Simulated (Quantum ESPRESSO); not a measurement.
The system is SnAu (Yuanjiangite).

```
Au Sn
1.0
     4.13404    0.00000    0.00000
    -2.06702    3.58018    0.00000
     0.00000    0.00000    5.28206
Au Sn
2 2
Direct
  0.00000 0.00000 0.50000
  0.00000 0.00000 0.00000
  0.66667 0.33333 0.75000
  0.33333 0.66667 0.25000
```

The cell isn't the ideal one: volume scaled by 0.88.

| Item | Value |
| --- | --- |
| Program | Quantum ESPRESSO 7.5 |
| Task | phonons |
| Functional | RPBE |
| Potentials or basis | JTH 2.0 PBE |
| Cutoff | 490 eV |
| Density cutoff | 2939 eV |
| k mesh | 4 × 4 × 4, shifted |
| Occupations | methfessel-paxton, width 0.272 eV |
| Spin | no spin polarisation |
| Mixing beta | 0.5 |
| Most SCF iterations | 120 |
| SCF threshold | 8e-10 Ry |

At Γ the optical frequencies are 77 77 131 155 158 158 191 191 233 cm⁻¹, at a pressure of 28.0 GPa.

Q: How do the modes respond when the cell is scaled evenly, at fixed shape?

A: The highest mode has a Grüneisen parameter of 2.02. None of the listed modes softens on compression. Real pressure also changes the shape of this cell, most of all in layered crystals, so these aren't the shifts under hydrostatic load.

Frequencies at 99 % and 101 % of the volume (pressures 30.2 and 26.0 GPa), ions relaxed:
```csv
mode,99 % (cm⁻¹),101 % (cm⁻¹),Grüneisen parameter
4,78.8,75.7,2.03
5,78.8,75.7,2.03
6,133.8,128.1,2.15
7,158.6,151.9,2.16
8,160.9,154.6,2.02
9,160.9,154.6,2.02
10,195.1,187.7,1.93
11,195.1,187.7,1.93
12,237.8,228.4,2.02
```

Modes are matched by their order; those that don't vary smoothly over the three volumes are left out.

Caveat: the k mesh is coarse (spacing up to 0.44 Å⁻¹), so the values aren't converged; the mesh is thin for the phonons of a metal; the potentials were made for another functional, which shifts forces and pressure; the cell is more than 3 GPa from zero pressure, which shifts response properties; the cutoff is low for these files, which shifts pressure and relaxed volume.

Run time: the RPBE phonon run behind this needed 42 min of wall time on one thread of Arm Neoverse V1. The host was shared, so the time is rough.
